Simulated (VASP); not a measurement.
# BP (Imm2) in VASP: further runs

Runs on BP. Level: r2SCAN. Tasks: single point.

Everything below comes from runs of VASP 6.6.1. Logs are shortened: lines on timing, memory, paths and dates and some standing lists are left out, and cuts for length are marked.

## 1. The cell of the first run

The structure is orthorhombic, space group Imm2 (No. 44). Conventional cell: a = 3.208 Å, b = 3.208 Å, c = 4.537 Å, α = 90.00°, β = 90.00°, γ = 90.00°. B (site symmetry mm2) has 4 P at 1.89 to 2.05 Å as nearest neighbours. Around P (site symmetry mm2) lie 4 B at 1.89 to 2.05 Å.

## 2. Single point, r2SCAN (mode 4 frozen in at -0.103 Å and mode 6 at +0.000 Å (largest displacements))

POSCAR reads:

```
BP
1.0
    0.0000000000      2.2682668123      2.2682668123
    2.2682668123      0.0000000000      2.2682668123
    2.2682668123      2.2682668123      0.0000000000
B P
1 1
Direct
    0.0227486466     -0.0227486466     -0.0227486466
    0.7420606070      0.7579393930      0.7579393930
```

INCAR.step1 reads:

```
SYSTEM = BP
ALGO     = Normal         ! electronic algorithm
EDIFF    = 1E-4           ! SCF threshold, eV
ENCUT    = 520            ! plane-wave cutoff, eV
GGA      = PE             ! functional
ISMEAR   = 0              ! smearing method
LASPH    = .TRUE.         ! aspherical terms in the spheres
LCHARG   = .FALSE.        ! write CHGCAR
LREAL    = .FALSE.        ! projectors in reciprocal space
LWAVE    = .TRUE.         ! write WAVECAR
NBANDS   = 11             ! bands
NELM     = 100            ! most SCF steps
PREC     = Accurate       ! precision mode
SIGMA    = 0.05           ! smearing width, eV
```

INCAR.step2 reads:

```
SYSTEM = BP
ALGO     = Normal         ! electronic algorithm
EDIFF    = 1E-6           ! SCF threshold, eV
ENCUT    = 520            ! plane-wave cutoff, eV
ISIF     = 2              ! what is computed and relaxed
ISMEAR   = 0              ! smearing method
ISTART   = 1            
LASPH    = .TRUE.         ! aspherical terms in the spheres
LCHARG   = .TRUE.         ! write CHGCAR
LELF     = .TRUE.         ! ELF
LMIXTAU  = .TRUE.       
LREAL    = .FALSE.        ! projectors in reciprocal space
LVHAR    = .TRUE.       
LWAVE    = .FALSE.        ! write WAVECAR
METAGGA  = R2SCAN         ! meta-GGA
NBANDS   = 11             ! bands
NELM     = 100            ! most SCF steps
PREC     = Accurate       ! precision mode
SIGMA    = 0.05           ! smearing width, eV
```

KPOINTS reads:

```
k-points
0
G
  10 10 10
  0 0 0
```

Potentials or basis: VASP PAW PBE potentials, release 64 (B, P).

Run with:

```sh
cat potpaw_PBE.64/B/POTCAR potpaw_PBE.64/P/POTCAR > POTCAR
cp INCAR.step1 INCAR
mpirun -np 1 vasp_std > vasp.out
cp INCAR.step2 INCAR
mpirun -np 1 vasp_std > vasp.out
```

OUTCAR:

```text
SYSTEM = BP
   EDIFF = 1E-6
   ENCUT = 520
   ISIF = 2
   ISMEAR = 0
   ISTART = 1
   LASPH = .TRUE.
   LREAL = .FALSE.
   METAGGA = R2SCAN
   NELM = 100
   PREC = Accurate

 ion  position               nearest neighbor table
   1  0.023  0.977  0.977-   2 1.89   2 1.89   2 2.05   2 2.05
   2  0.742  0.758  0.758-   1 1.89   1 1.89   1 2.05   1 2.05

  LATTYP: Found a face centered cubic cell.
 ALAT       =     4.5365336246

  Lattice vectors:

 A1 = (   0.0000000000,   2.2682668123,   2.2682668123)
 A2 = (   2.2682668123,   0.0000000000,   2.2682668123)
 A3 = (   2.2682668123,   2.2682668123,   0.0000000000)

Analysis of symmetry for initial positions (statically):
=====================================================================
 Subroutine PRICEL returns:
 Original cell was already a primitive cell.

 Routine SETGRP: Setting up the symmetry group for a
 face centered cubic supercell.

 Subroutine GETGRP returns: Found  4 space group operations
 (whereof  4 operations were pure point group operations)
 out of a pool of 48 trial point group operations.

The static configuration has the point symmetry C_2v.

Analysis of symmetry for dynamics (positions and initial velocities):
=====================================================================
 Subroutine PRICEL returns:
 Original cell was already a primitive cell.

 Routine SETGRP: Setting up the symmetry group for a
 face centered cubic supercell.

 Subroutine GETGRP returns: Found  4 space group operations
 (whereof  4 operations were pure point group operations)
 out of a pool of 48 trial point group operations.

The dynamic configuration has the point symmetry C_2v.

 Subroutine INISYM returns: Found  4 space group operations
 (whereof  4 operations are pure point group operations),
 and found     1 'primitive' translations

----------------------------------------------------------------------------------------

                                     Primitive cell

  volume of cell :      23.3406

  direct lattice vectors                    reciprocal lattice vectors
     0.000000000  2.268266812  2.268266812    -0.220432622  0.220432622  0.220432622
     2.268266812  0.000000000  2.268266812     0.220432622 -0.220432622  0.220432622
     2.268266812  2.268266812  0.000000000     0.220432622  0.220432622 -0.220432622

  length of vectors
     3.207813689  3.207813689  3.207813689     0.381800500  0.381800500  0.381800500

  position of ions in fractional coordinates (direct lattice)
     0.022748647  0.977251353  0.977251353
     0.742060607  0.757939393  0.757939393

  ion indices of the primitive-cell ions
   primitive index   ion index
                 1           1
                 2           2

----------------------------------------------------------------------------------------

 KPOINTS: k-points

Automatic generation of k-mesh.
 Grid dimensions read from file:
 generate k-points for:   10   10   10

 Generating k-lattice:

  Cartesian coordinates                     Fractional coordinates (reciprocal lattice)
    -0.022043262  0.022043262  0.022043262     0.100000000  0.000000000  0.000000000
     0.022043262 -0.022043262  0.022043262     0.000000000  0.100000000  0.000000000
     0.022043262  0.022043262 -0.022043262     0.000000000  0.000000000  0.100000000

  Length of vectors
     0.038180050  0.038180050  0.038180050

  Shift w.r.t. Gamma in fractional coordinates (k-lattice)
     0.000000000  0.000000000  0.000000000

 Subroutine IBZKPT returns following result:
 ===========================================

 Found    171 irreducible k-points:

 Following reciprocal coordinates:
            Coordinates               Weight
  0.000000  0.000000  0.000000      1.000000
  0.100000  0.000000  0.000000      4.000000
  0.000000  0.100000  0.000000      4.000000
  0.200000  0.000000  0.000000      4.000000
  0.000000  0.200000  0.000000      4.000000
  0.300000  0.000000  0.000000      4.000000
[... 16 lines left out ...]
  0.000000  0.400000  0.100000      4.000000
  0.100000  0.000000  0.400000      8.000000
 [... further k-points ...]
   k-points           NKPTS =    171   k-points in BZ     NKDIM =    171   number of bands    NBANDS=     11
   number of dos      NEDOS =    301   number of ions     NIONS =      2
   total plane-waves  NPLWV =  13824
   dimension x,y,z NGX =    24 NGY =   24 NGZ =   24
   dimension x,y,z NGXF=    48 NGYF=   48 NGZF=   48
   ions per type =               1   1
   NGX,Y,Z   is equivalent  to a cutoff of  12.44, 12.44, 12.44 a.u.
   NGXF,Y,Z  is equivalent  to a cutoff of  24.88, 24.88, 24.88 a.u.
 SYSTEM =  BP
   PREC   = accura    normal or accurate (medium, high low for compatibility)
   ISTART =      1    job   : 0-new  1-cont  2-samecut
   ICHARG =      0    charge: 1-file 2-atom 10-const
   ISPIN  =      1    spin polarized calculation?
   LNONCOLLINEAR =      F non collinear calculations
   LSORBIT =      F    spin-orbit coupling
   LASPH  =      T    aspherical Exc in radial PAW
   ENCUT  =  520.0 eV  38.22 Ry    6.18 a.u.   5.96  5.96  5.96*2*pi/ulx,y,z
   NELM   =    100;   NELMIN=  2; NELMDL=  0     # of ELM steps
   EDIFF  = 0.1E-05   stopping-criterion for ELM
   LREAL  =      F    real-space projection
   EDIFFG = 0.1E-04   stopping-criterion for IOM
   NSW    =      0    number of steps for IOM
   IBRION =     -1    ionic relax: 0-MD 1-quasi-New 2-CG
   NFREE  =      0    steps in history (QN), initial steepest desc. (CG)
   ISIF   =      2    stress and relaxation
   ISYM   =      2    0-nonsym 1-usesym 2-fastsym
   POTIM  = 0.5000    time-step for ionic-motion
   TEBEG  =    0.0;   TEEND  =   0.0 temperature during run
   PSTRESS=    0.0 pullay stress
   NELECT =       8.0000    total number of electrons
   NUPDOWN=      -1.0000    fix difference up-down
   EMIN   =  10.00;   EMAX   =-10.00  energy-range for DOS
   EFERMI =   0.00;   METHOD = LEGACY
   ISMEAR =     0;   SIGMA  =   0.05  broadening in eV -4-tet -1-fermi 0-gaus
   EFERMI_NEDOS =   21; number of points for ismear=-14 and -15
   IALGO  =     38    algorithm
   IMIX   =      4    mixing-type and parameters
     AMIX     =   0.40;   BMIX     =  1.00
     AMIX_MAG =   1.60;   BMIX_MAG =  1.00
  volume/ion in A,a.u.               =      11.67        78.76
  Fermi-wavevector in a.u.,A,eV,Ry     =   1.145691  2.165041 17.859102  1.312607
  Thomas-Fermi vector in A             =   2.282378
   LORBIT       =      0    0 simple, 1 ext, 2 COOP (PROOUT), +10 PAW based schemes
   METAGGA = R2SCAN    functional components
   LHFCALC =     F    Hartree Fock is set to
   AEXX    =    0.0000 exact exchange contribution
   IVDW    =     0    specifies the selected vdW correction
   LEPSILON=     F    determine dielectric tensor
   LRPA    =     F    only Hartree local field effects (RPA)
 non-spin polarized calculation
 Gauss-broadening in eV      SIGMA  =   0.05
  energy-cutoff  :      520.00
  volume of cell :       23.34
 maximum number of plane-waves:       637
   NGX = 11   NGY = 11   NGZ = 11

 number of electron       7.9999999 magnetization

 Free energy of the ion-electron system (eV)
  ---------------------------------------------------
  ext. energy  EPLUGINS =         0.00000000
  ---------------------------------------------------
  free energy    TOTEN  =       -17.12260393 eV

  energy without entropy =      -17.12258651  energy(sigma->0) =      -17.12259522

 E-fermi :   8.5972     XC(G=0): -11.5079

 val. band max:        8.5423224179   @ k =   0.0000   0.0000   0.0000
 cond. band min:       8.6536644528   @ k =   0.0000   0.5000   0.5000
 fundamental gap:      0.1113420349
 Fermi energy:         8.5972413753

 k-point     1 :       0.0000    0.0000    0.0000
  band No.  band energies     occupation
      1      -8.8901      2.00000
      2       6.2582      2.00000
      3       7.4991      2.00000
      4       8.5423      1.87966
      5      10.2919      0.00000
      6      10.9191      0.00000
      7      11.8027      0.00000
      8      15.3545      0.00000
      9      19.7046      0.00000
     10      20.0145      0.00000
     11      20.1054      0.00000

 k-point     2 :       0.1000    0.0000    0.0000
  band No.  band energies     occupation
      1      -8.6999      2.00000
      2       5.3258      2.00000
      3       6.9473      2.00000
      4       8.0110      2.00000
      5      10.9199      0.00000
      6      11.2992      0.00000
      7      12.2254      0.00000
      8      15.8848      0.00000
      9      19.2306      0.00000
     10      19.2770      0.00000
     11      20.3742      0.00000

 k-point     3 :       0.0000    0.1000    0.0000
  band No.  band energies     occupation
      1      -8.7026      2.00000
      2       6.0504      2.00000
      3       6.3509      2.00000
      4       7.6772      2.00000
      5      10.8160      0.00000
      6      11.5528      0.00000
      7      12.1495      0.00000
      8      15.9010      0.00000
      9      19.4251      0.00000
     10      19.4455      0.00000
     11      20.4463      0.00000

 k-point     4 :       0.2000    0.0000    0.0000
  band No.  band energies     occupation
      1      -8.1353      2.00000
      2       3.1574      2.00000
      3       6.2003      2.00000
      4       7.2446      2.00000
      5      11.6863      0.00000
      6      11.7710      0.00000
      7      12.9794      0.00000
      8      17.0806      0.00000
      9      18.5073      0.00000
     10      18.6414      0.00000
     11      21.1695      0.00000
[... 239 lines left out ...]
 k-point    22 :       0.4000    0.1000    0.0000
  band No.  band energies     occupation
      1      -6.3019      2.00000
      2      -0.5953      2.00000
      3       4.8091      2.00000
      4       5.7687      2.00000
      5      11.3219      0.00000
      6      12.7838      0.00000
      7      14.2209      0.00000
      8      17.0379      0.00000
      9      20.1562      0.00000
     10      21.6087      0.00000
     11      22.6149      0.00000

 k-point    23 :       0.0000    0.4000    0.1000
  band No.  band energies     occupation
      1      -6.3836      2.00000
      2      -0.0758      2.00000
      3       4.4611      2.00000
      4       5.5772      2.00000
      5      10.9655      0.00000
      6      12.6444      0.00000
      7      13.9327      0.00000
      8      17.3769      0.00000
      9      20.1983      0.00000
     10      21.8793      0.00000
     11      23.0182      0.00000

 k-point    24 :       0.1000    0.0000    0.4000
  band No.  band energies     occupation
      1      -6.3922      2.00000
      2      -0.0204      2.00000
      3       4.3923      2.00000
      4       5.5692      2.00000
      5      11.2311      0.00000
      6      12.7765      0.00000
      7      13.4656      0.00000
      8      16.9280      0.00000
      9      20.5374      0.00000
     10      22.4219      0.00000
     11      23.0585      0.00000

 [... further k-points ...]

------------------------ aborting loop because EDIFF is reached ----------------------------------------

  FORCE on cell =-STRESS in cart. coord.  units (eV):
  Direction    XX          YY          ZZ          XY          YZ          ZX
  --------------------------------------------------------------------------------------
  -------------------------------------------------------------------------------------
  Total       -0.0368831      0.2859317      0.2859317      0.0000000      0.9629105      0.0000000
  in kB       -2.5317764     19.6272937     19.6272937      0.0000000     66.0973581      0.0000000
  external PRESSURE =      12.2409370 kB  Pullay stress =       0.0000000 kB

 VOLUME and BASIS-vectors are now :
 -----------------------------------------------------------------------------
  energy-cutoff  :      520.00
  volume of cell :       23.34
      direct lattice vectors                 reciprocal lattice vectors
     0.000000000  2.268266812  2.268266812    -0.220432622  0.220432622  0.220432622
     2.268266812  0.000000000  2.268266812     0.220432622 -0.220432622  0.220432622
     2.268266812  2.268266812  0.000000000     0.220432622  0.220432622 -0.220432622

 POSITION                                       TOTAL-FORCE (eV/Angst)
 -----------------------------------------------------------------------------------
      4.43333      2.26827      2.26827         2.678040      0.000000      0.000000
      3.43842      3.40240      3.40240        -2.678040      0.000000      0.000000
 -----------------------------------------------------------------------------------
    total drift:                               -0.000092     -0.000000     -0.000000

  FREE ENERGIE OF THE ION-ELECTRON SYSTEM (eV)
  ---------------------------------------------------
  free  energy   TOTEN  =       -17.1226039290 eV

  energy  without entropy=      -17.1225865111  energy(sigma->0) =      -17.12259522
```

Wall time 56 s (1 thread of Intel Xeon Platinum 8488C (Sapphire Rapids), shared host); peak memory 0.16 GiB.

Results:

```
Free energy            : -17.1226 eV
Pressure               : 1.2 GPa
Largest force          : 2.678 eV/Å
Band gap on the k mesh : 0.11 eV, indirect (least direct gap 1.75 eV)
```

Forces in eV/Å, atoms in the order of the input:
```
B    2.678  0.000  0.000
P   -2.678  0.000  0.000
```

Levels at points of the mesh, in eV from the valence-band top:
| k point | band 2 | band 3 | band 4 | band 5 | band 6 | band 7 |
| --- | --- | --- | --- | --- | --- | --- |
| (0.00, 0.00, 0.00) | -2.28 | -1.04 | 0.00 | 1.75 | 2.38 | 3.26 |
| (0.50, 0.00, 0.00) | -10.98 | -3.41 | -2.35 | 2.97 | 3.30 | 4.87 |
| (0.00, 0.50, 0.00) | -10.34 | -3.76 | -2.45 | 2.69 | 3.13 | 4.44 |
| (0.50, 0.50, 0.00) | -10.33 | -5.43 | -5.43 | 0.32 | 0.66 | 11.93 |
| (0.00, 0.50, 0.50) | -10.17 | -5.92 | -5.18 | 0.11 | 1.04 | 11.82 |

Caveat: the PAW data sets were made with another functional, which shifts forces and pressure a little. A k mesh can miss the band edges.

## 3. Single point, r2SCAN (mode 4 frozen in at -0.103 Å and mode 6 at -0.077 Å (largest displacements))

POSCAR reads:

```
BP
1.0
    0.0000000000      2.2682668123      2.2682668123
    2.2682668123      0.0000000000      2.2682668123
    2.2682668123      2.2682668123      0.0000000000
B P
1 1
Direct
    0.0056871616     -0.0056871616     -0.0398101315
    0.7480151517      0.7519848483      0.7638939378
```

INCAR.step1 reads:

```
SYSTEM = BP
PREC = Accurate ; ENCUT = 520
ISMEAR = 0 ; SIGMA = 0.05
LREAL = .FALSE. ; LASPH = .TRUE.
NELM = 100 ; NBANDS = 11
GGA = PE ; ALGO = Normal
EDIFF = 1E-4 ; LWAVE = .TRUE.
LCHARG = .FALSE.
```

INCAR.step2 reads:

```
SYSTEM = BP
PREC = Accurate ; ENCUT = 520
EDIFF = 1E-6 ; ISMEAR = 0
SIGMA = 0.05 ; LREAL = .FALSE.
LASPH = .TRUE. ; NELM = 100
ALGO = Normal ; ISIF = 2
LWAVE = .FALSE. ; LCHARG = .FALSE.
METAGGA = R2SCAN ; LMIXTAU = .TRUE.
NBANDS = 11 ; ISTART = 1
```

KPOINTS reads:

```
regular mesh
0
G
  10 10 10
  0 0 0
```

Potentials or basis: VASP PAW PBE potentials, release 64 (B, P).

Run with:

```sh
cat potpaw_PBE.64/B/POTCAR potpaw_PBE.64/P/POTCAR > POTCAR
cp INCAR.step1 INCAR
mpirun -np 1 vasp_std > vasp.out
cp INCAR.step2 INCAR
mpirun -np 1 vasp_std > vasp.out
```

Wall time 2.6 min (1 thread of Intel Xeon Platinum 8488C (Sapphire Rapids), shared host); peak memory 0.23 GiB.

Results (log left out):

```yaml
Free_energy: -17.0138 eV
Pressure: 2.2 GPa
Largest_force: 3.504 eV/Å
Band_gap_on_the_k_mesh: none (metal or under the smearing width)
```

Forces on the atoms (eV/Å):
```
B    2.699  2.068  0.848
P   -2.699 -2.068 -0.848
```

Stress tensor (GPa, compression positive):
```
1.08 2.90 5.18
2.90 2.15 6.90
5.18 6.90 3.51
```

Levels at points of the mesh, in eV from the Fermi level:
| k point | band 1 | band 2 | band 3 | band 4 | band 5 | band 6 | band 7 | band 8 | band 9 |
| --- | --- | --- | --- | --- | --- | --- | --- | --- | --- |
| (0.00, 0.00, 0.00) | -17.52 | -2.60 | -1.14 | 0.24 | 1.49 | 2.24 | 3.38 | 6.70 | 11.03 |
| (0.50, 0.00, 0.00) | -14.03 | -10.80 | -3.86 | -2.12 | 2.49 | 2.94 | 5.02 | 9.61 | 13.49 |
| (0.00, 0.50, 0.00) | -14.09 | -10.64 | -3.97 | -2.13 | 2.38 | 2.96 | 4.91 | 9.53 | 13.54 |
| (0.00, 0.00, 0.50) | -14.25 | -10.21 | -3.88 | -2.70 | 2.69 | 2.83 | 4.21 | 9.36 | 14.03 |
| (0.50, 0.50, 0.50) | -13.82 | -11.31 | -3.37 | -2.43 | 2.92 | 3.58 | 4.83 | 9.84 | 13.37 |
| (0.50, 0.50, 0.00) | -12.42 | -10.43 | -5.57 | -5.38 | 0.14 | 0.60 | 11.92 | 12.02 | 14.58 |
| (0.00, 0.50, 0.50) | -12.46 | -10.28 | -5.95 | -5.23 | -0.01 | 0.91 | 11.80 | 11.96 | 14.58 |
| (0.50, 0.00, 0.50) | -12.45 | -10.35 | -5.80 | -5.27 | 0.05 | 0.77 | 11.84 | 12.00 | 14.57 |

Caveat: the PAW data sets were made with another functional, which shifts forces and pressure a little.
